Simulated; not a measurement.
# FeB4: properties at the relaxed cell

One table from this session's results is given with a row withheld; the runs are named, their logs left out.

Program: an electronic-structure code. Level of theory: DFT PBE, scalar-relativistic, plane waves, PAW. These are calculated values, not measurements.

1 further run of the same task is left out (set aside as unsound or not needed).

## The starting structure

Symmetry: Pnnm, No. 58, orthorhombic system. The conventional cell has a = 4.519 Å, b = 5.279 Å, c = 3.006 Å, α = 90.00°, β = 90.00°, γ = 90.00°. Fe (site symmetry 2/m) is surrounded by 12 B at 2.00 to 2.25 Å. Around B (site symmetry m) lie 4 B at 1.70 to 1.88 Å and 3 Fe at 2.00 to 2.13 Å. B (site symmetry m) is surrounded by 5 B at 1.70 to 1.98 Å and 3 Fe at 2.10 to 2.25 Å.

Coordinates:

```xyz
10
Lattice="4.5187 0.0000 0.0000 0.0000 5.2790 0.0000 0.0000 0.0000 3.0055" Properties=species:S:1:pos:R:3 pbc="T T T"
Fe    0.0000    0.0000    0.0000
Fe    2.2594    2.6395    1.5028
B     1.1255    1.6515    0.0000
B     3.3933    3.6274    0.0000
B     3.3848    0.9879    1.5028
B     1.1339    4.2910    1.5028
B     1.5315    0.6699    1.5028
B     2.9873    4.6090    1.5028
B     3.7908    1.9696    0.0000
B     0.7279    3.3094    0.0000
```

It is the result of an earlier relaxation at this level (volume 7.17 Å³/atom; gap on the mesh: none (metal)).

The first run:

Input file input.yaml:

```yaml
crystal:
  lattice:
    - [4.5187340028, 0.0, 0.0]
    - [0.0, 5.2789548199, 0.0]
    - [0.0, 0.0, 3.005531944]
  atoms:
    - { symbol: Fe, position: [0.0, 0.0, 0.0] }
    - { symbol: Fe, position: [0.5, 0.5, 0.5] }
    - { symbol: B, position: [0.2490645748, 0.3128547332, 0.0] }
    - { symbol: B, position: [0.7509354252, 0.6871452668, 0.0] }
    - { symbol: B, position: [0.7490645748, 0.1871452668, 0.5] }
    - { symbol: B, position: [0.2509354252, 0.8128547332, 0.5] }
    - { symbol: B, position: [0.3389137806, 0.1269040955, 0.5] }
    - { symbol: B, position: [0.6610862194, 0.8730959045, 0.5] }
    - { symbol: B, position: [0.8389137806, 0.3730959045, 0.0] }
    - { symbol: B, position: [0.1610862194, 0.6269040955, 0.0] }
basis:
  ecutwfc: 420
kpoints:
  mp_grid: { grid: [8, 8, 12] }
hamiltonian:
  xc: pbesol
scf:
  occupations: { method: gaussian, width: 0.1 }
output:
  forces: true
  stress: true
  eigenvalues: true
  write_density: true
  write_potential: true
  elf: true
  volumetric_format: npy
relax:
  adjacent_minimum: "off"
  f_tol: 0.005
  max_steps: 50
  cell: { stress_tol: 0.05 }
```

Started as:

```
$ dft run input.yaml --threads 2 --pin off --max-ram 5120MiB --backend cpu --events-out ev --progress --plain --runs-dir out
```

Steps of the session up to this table: Relaxing with PBEsol; Relaxing with PBE+D3(BJ); The cell under LDA; Relaxing with r2SCAN.

One of the session's tables, all rows but one given; the rest of the session is left out.

It belongs to the step «One structure, several functionals». 

| functional | a (Å) | b (Å) | c (Å) | volume (Å³/atom) |
| --- | --- | --- | --- | --- |
| PBE | 4.519 | 5.279 | 3.006 | 7.17 |
| PBEsol | 4.464 | 5.260 | 2.990 | 7.02 |
| PBE+D3(BJ) | 4.474 | 5.256 | 2.980 | 7.01 |
| LDA | 4.431 | 5.221 | 2.965 | 6.86 |
| r2SCAN | ? | ? | ? | ? |

Q: Estimate the row for r2SCAN from the others.

The run gave: a (Å): 4.508; b (Å): 5.250; c (Å): 3.001; volume (Å³/atom): 7.10. In the column «a (Å)» it lies between PBE+D3(BJ) (4.474) and PBE (4.519).

Spin polarisation is off in the runs that give these values; a magnetic solution could lie lower.

Time and hardware: one of the runs behind this, the r2SCAN cell relaxation (10 atoms in its input), took 2.1 min on 2 threads of AMD EPYC 7B13 (Zen 3), with a peak memory of 0.91 GiB. The host was shared with other jobs. The program was a development build.
